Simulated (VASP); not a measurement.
# From VASP inputs to the unnamed code: SrGaGeH (database structure)

INCAR

```
SIGMA = 0.02
IBRION = -1
EDIFF = 1E-7
NELM = 120
PREC = Accurate
ENCUT = 520
ISIF = 2
LREAL = .FALSE.
NSW = 0
ISMEAR = -1
LASPH = .TRUE.
NBANDS = 27
LELF = .TRUE.
LWAVE = .FALSE.
GGA = PE
LCHARG = .TRUE.
```

KPOINTS

```
KPOINTS created by Atomic Simulation Environment
0
Gamma
12 12 6
0 0 0
```

KPOINTS_OPT

```
special points
7
Reciprocal
0.0000000000 0.0000000000 0.0000000000 1
0.5000000000 0.0000000000 0.0000000000 1
0.3333333333 0.3333333333 0.0000000000 1
0.0000000000 0.0000000000 0.5000000000 1
0.5000000000 0.0000000000 0.5000000000 1
0.3333333333 0.3333333333 0.5000000000 1
-0.0104170000 0.0052080000 -0.5000000000 1
```

POSCAR

```
Sr Ga Ge H
 1.0000000000000000
     4.2145734630558191   -0.0000000000285815    0.0000000000000000
    -2.1072867315031574    3.6499276851363867   -0.0000000000000000
     0.0000000000000000   -0.0000000000000000    4.9823692039986005
 Sr  Ga  Ge  H
   1   1   1   1
Cartesian
  0.0000000000165014  2.4332851234147306  0.0138879349308415
  2.1072867315361603  1.2166425616930743  2.7800703780216898
 -0.0000000000000001 -0.0000000000000001  2.1937978942521750
  2.1072867315361603  1.2166425616930743  4.5066615448663292
```

VASP ran with the recommended PBE PAW datasets (38 valence electrons in the cell).

Task: Translate these files to an unnamed-code input.

Result: 

```yaml
crystal:
  lattice:
    - [4.2145734631, 0.0, 0.0]
    - [-2.1072867315, 3.6499276851, 0.0]
    - [0.0, 0.0, 4.982369204]
  atoms:
    - { symbol: Sr, position: [0.3333333333, 0.6666666667, 0.0027874159] }
    - { symbol: Ga, position: [0.6666666667, 0.3333333333, 0.5579816076] }
    - { symbol: Ge, position: [0.0, 0.0, 0.4403121897] }
    - { symbol: H, position: [0.6666666667, 0.3333333333, 0.9045217968] }
kpoints:
  mp_grid: { grid: [12, 12, 6] }
  band_path:
    path:
      - [0.0, 0.0, 0.0]
      - [0.5, 0.0, 0.0]
      - [0.3333333333, 0.3333333333, 0.0]
      - [0.0, 0.0, 0.5]
      - [0.5, 0.0, 0.5]
      - [0.3333333333, 0.3333333333, 0.5]
      - [-0.010417, 0.005208, -0.5]
    npoints: 1
hamiltonian:
  xc: pbe
scf:
  occupations: { method: fermi_dirac, width: 0.02 }
  n_extra_bands: 5
output:
  forces: true
  stress: true
  eigenvalues: true
```

Other inputs would serve too.

```
                                VASP    unnamed
gap between bands v and c    0.53 eV    0.54 eV
         least direct gap    0.53 eV    0.54 eV
                 pressure    1.6 GPa    1.5 GPa
            largest force  0.18 eV/Å  0.18 eV/Å
```

Each program uses its own PAW datasets. VASP's cell holds 38 valence electrons and the unnamed code's 38. The unnamed code's stress includes a Pulay correction; VASP's doesn't.

Run time: the PBE single point behind this (4 atoms in its input) took 3 min (wall time) on one MPI rank of Intel Xeon Platinum 8488C. Command: `mpirun -np 1 vasp_std`. The host was shared with other jobs.
